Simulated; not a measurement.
Input deck for the program, then the block of the output on the nuclei.

The start is a structure deposited in the COD.

```yaml
crystal:
  lattice:
    - [2.1984991988, 1.2693041043, 7.43]
    - [-2.1984991988, 1.2693041043, 7.43]
    - [0.0, -2.5386082085, 7.43]
  atoms:
    - { symbol: Ca, position: [0.2313, 0.2313, 0.2313] }
    - { symbol: Ca, position: [0.7687, 0.7687, 0.7687] }
    - { symbol: As, position: [0.5, 0.5, 0.5] }
    - { symbol: I, position: [0.0, 0.0, 0.0] }
kpoints:
  mp_grid: { grid: [7, 7, 7] }
scf:
  occupations: { method: fermi_dirac, width: 0.02 }
hamiltonian:
  xc: pbe
  pseudopotentials: { kind: paw }
output:
  forces: true
  stress: true
  populations: true
  efg:
    quadrupole_moments_barn: { Ca: -0.0408, As: 0.311, I: -0.68822 }
    contact_densities: true
relax:
  f_tol: 0.02
  max_steps: 60
```

```sh
dft run input.yaml --threads 1 --pin off --max-ram 3072MiB --backend cpu --events-out ev --progress --plain --runs-dir out
```

The run relaxes the ions first, and the block belongs to the relaxed positions.

Of the output, the block on the nuclei alone is shown; the set-up, the SCF iterations, energies, forces and stress are cut. One atom of each set with nearly equal values is shown.

```
--- PAW observables at the nuclei: V_zz in 10²¹ V/m², potentials from the cell's mean, atoms counted from 1 ---
  atom   1  Ca V_zz =    +1.627573   η = 0.0000   by run symmetry: allowed   C_q = -1.6057 MHz
            electrostatic potential = -2213.523257 V   contact ρ = 41254.535274 e/Å³
  atom   3  As V_zz =    +2.275144   η = 0.0000   by run symmetry: allowed   C_q = +17.1090 MHz
            electrostatic potential = -4514.834383 V   contact ρ = 235488.005482 e/Å³
  atom   4  I  V_zz =    +3.089186   η = 0.0000   by run symmetry: allowed   C_q = -51.4074 MHz
            electrostatic potential = -8886.512504 V   contact ρ = 1603918.455773 e/Å³
```

The relaxation (2 steps) took 25 s of wall time (25 s of CPU time) and 0.56 GiB at its peak, on 1 thread of Intel Xeon Processor @ 2.70GHz (x86_64; 62 cores open to the job, memory cap 3.0 GiB, no GPU), a shared host with a load of 0.8 a core.

Without spin–orbit coupling the gradients at and beside I can be off by some per cent, at some sites by more.
